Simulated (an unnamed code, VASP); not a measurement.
## MoSe2 in VASP and in the unnamed code

```
Mo Se
1.0
     3.28800    0.00000    0.00000
    -1.64400    2.84749    0.00000
     0.00000    0.00000   12.90000
Mo Se
2 4
Direct
  0.66667 0.33333 0.75000
  0.33333 0.66667 0.25000
  0.66667 0.33333 0.37500
  0.33333 0.66667 0.87500
  0.66667 0.33333 0.12500
  0.33333 0.66667 0.62500
```

Alike in both runs: task relaxation of cell and atoms; functional PBE; dispersion D3(BJ); k mesh 9 × 9 × 2; occupations fermi-dirac, width 0.05 eV; no spin polarisation.

|  | VASP | unnamed code |
| --- | --- | --- |
| version | VASP 6.6.1 | unnamed code |
| potentials or method | VASP PAW PBE potentials, release 64 (Mo_sv, Se) | unnamed-code PAW |
| plane-wave cutoff (eV) | 600 | 420 |
| valence electrons in the cell | 52 | 92 |

|  | VASP | unnamed code | unnamed code less VASP |
| --- | --- | --- | --- |
| relaxed volume (Å³/atom) | 19.74 | 19.74 | -0.004 |
| relaxed cell length with the largest relative difference (Å) | 12.725 | 12.736 | +0.0114 |
| energy change over the relaxation (meV/atom) | -24 | -23 | +1.5 |

The two sets of potentials don't hold the same shells in valence.

Caveats: the plane-wave basis is chosen anew once the cell has moved, so the energies of steps on either side of that aren't comparable (unnamed code). A k mesh can miss the band edges.

Time and hardware:

|  | VASP | unnamed code |
| --- | --- | --- |
| wall time | not given | 61 s |
| run on | 1 core | 2 threads |
| processor | AMD EPYC 9R45 (Zen 5) | Intel Xeon at 2.5 GHz (Skylake/Cascade Lake) |
| launch command | `mpirun -np 1 vasp_std > vasp.out` | `dft run input.yaml --threads 2 --pin off --max-ram 5632MiB --backend cpu --events-out ev --progress --plain --runs-dir out` |

Each run was timed once on a shared host, so it is rough. The unnamed code's time covers its whole relaxation, of 6 steps. The unnamed code was a development build.
